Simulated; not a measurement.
# ZrS3: further runs on the relaxed cell

An exercise on one series of results from a longer session: the logs are not shown, and one member is left open.

Method: DFT PBEsol, scalar-relativistic, plane waves, PAW.

1 further run of the same task is left out (set aside as unsound or not needed).

## Starting point

The structure is monoclinic, space group P2_1/m (No. 11). Conventional cell: a = 5.080 Å, b = 3.602 Å, c = 9.090 Å, α = 90.00°, β = 97.10°, γ = 90.00°. Zr (site symmetry m) has 8 S at 2.59 to 2.69 Å as nearest neighbours. Around S (site symmetry m) lie 1 S at 2.08 Å and 2 Zr at 2.60 Å. S (site symmetry m) is surrounded by 4 Zr at 2.59 to 2.69 Å.

Coordinates:

```xyz
8
Lattice="5.0801 0.0000 0.0120 0.0000 3.6016 0.0000 -1.1444 0.0000 9.0181" Properties=species:S:1:pos:R:3 pbc="T T T"
Zr    0.6945    2.7012    5.8873
Zr    3.2412    0.9004    3.1428
S     4.2830    2.7012    1.5910
S    -0.3473    0.9004    7.4391
S     0.6988    0.9004    4.0200
S     3.2369    2.7012    5.0101
S     1.7321    0.9004    7.4425
S     2.2036    2.7012    1.5876
```

It goes back to an entry of the Materials Project, which need not be the stable form.

It is the result of an earlier relaxation at this level (volume 20.63 Å³/atom; gap on the mesh: 0.93 eV).

The first run:

File input.yaml:

```yaml
crystal:
  lattice:
    - [5.0801100543, 0.0, 0.0120468312]
    - [0.0, 3.6016184091, 0.0]
    - [-1.1444274481, 0.0, 9.0180580273]
  atoms:
    - { symbol: Zr, position: [0.2836845979, 0.75, 0.6524595804] }
    - { symbol: Zr, position: [0.7163154021, 0.25, 0.3475404196] }
    - { symbol: S, position: [0.8825683593, 0.75, 0.1752435316] }
    - { symbol: S, position: [0.1174316407, 0.25, 0.8247564684] }
    - { symbol: S, position: [0.2379080955, 0.25, 0.4454563652] }
    - { symbol: S, position: [0.7620919045, 0.75, 0.5545436348] }
    - { symbol: S, position: [0.5267160274, 0.25, 0.8245808121] }
    - { symbol: S, position: [0.4732839726, 0.75, 0.1754191879] }
basis:
  ecutwfc: 420
kpoints:
  mp_grid: { grid: [6, 8, 4] }
  band_path:
    path:
      - [0.0, 0.0, 0.0]
      - [0.0, 0.5, 0.0]
      - [0.0, 0.5, 0.5]
      - [0.0, 0.0, 0.5]
      - [0.0, 0.0, 0.0]
      - [-0.5, 0.0, 0.5]
      - [-0.5, 0.5, 0.5]
      - [0.0, 0.5, 0.0]
      - [-0.5, 0.5, 0.0]
      - [-0.5, 0.0, 0.0]
      - [0.0, 0.0, 0.0]
    npoints: 14
hamiltonian:
  xc: pbesol
scf:
  occupations: { method: gaussian, width: 0.02 }
  n_extra_bands: 20
output:
  forces: true
  stress: true
  eigenvalues: true
  populations: true
  dos: { projected: true, de: 0.02, nscf_kmesh: { grid: [9, 12, 6] } }
  bader: true
  write_density: true
  write_potential: true
  elf: true
  volumetric_format: npy
```

Run with:

```
dft run input.yaml --threads 2 --pin off --max-ram 5120MiB --backend cpu --events-out ev --progress --plain --runs-dir out
```

Steps of the session up to this table: Electronic structure at the relaxed geometry; Seeking the band edges over the whole zone; Eigenvalues a small step from each edge; Point at V/V0 = 0.97; Point at V/V0 = 1.03; The cell scaled to 0.94 of its volume; Point at V/V0 = 1.06.

One of the session's tables, all rows but one given; the rest of the session is left out.

```
volume (Å³/atom)  energy above the lowest point (meV/atom)  pressure (GPa)  gap on the mesh (eV)
          19.393                                       7.3            2.23                  0.86
          20.012                                       1.5            0.87                  0.90
          20.631                                       0.0            0.00                  0.93
          21.250                                         ?               ?                     ?
          21.869                                       2.7           -0.48                  0.95
```

**Question.** Estimate the row for volume (Å³/atom) = 21.250.

Worked estimate for «energy above the lowest point (meV/atom)». A straight line through the neighbours (20.631, 0.0) and (21.869, 2.7) gives 0.0 + (2.7 − 0.0) × (21.250 − 20.631) / (21.869 − 20.631) = 1.4; a parabola fitted to 3 rows on both sides gives 0.4.

The run gave: energy above the lowest point (meV/atom): 0.9; pressure (GPa): -0.42; gap on the mesh (eV): 0.94. In «energy above the lowest point (meV/atom)» the line misses by +0.5 and the parabola by -0.5.

To keep in mind: Layers here are held mostly by dispersion, which this level lacks, so their spacing and the stiffness across them are unreliable there.

Time and hardware: 7 of the runs behind this (inputs of 8 atoms) took 13 s to 1.8 min of wall time each (median 78 s), on 2 threads of Arm Neoverse V1 or Arm Neoverse V2. For example: PBEsol fixed-volume relaxation (4 runs), 76 to 80 s each; PBEsol single point, 94 s; PBEsol cell relaxation, 1.8 min. Each time covers all that its run computed. The hosts were shared with other jobs. The program was a development build.
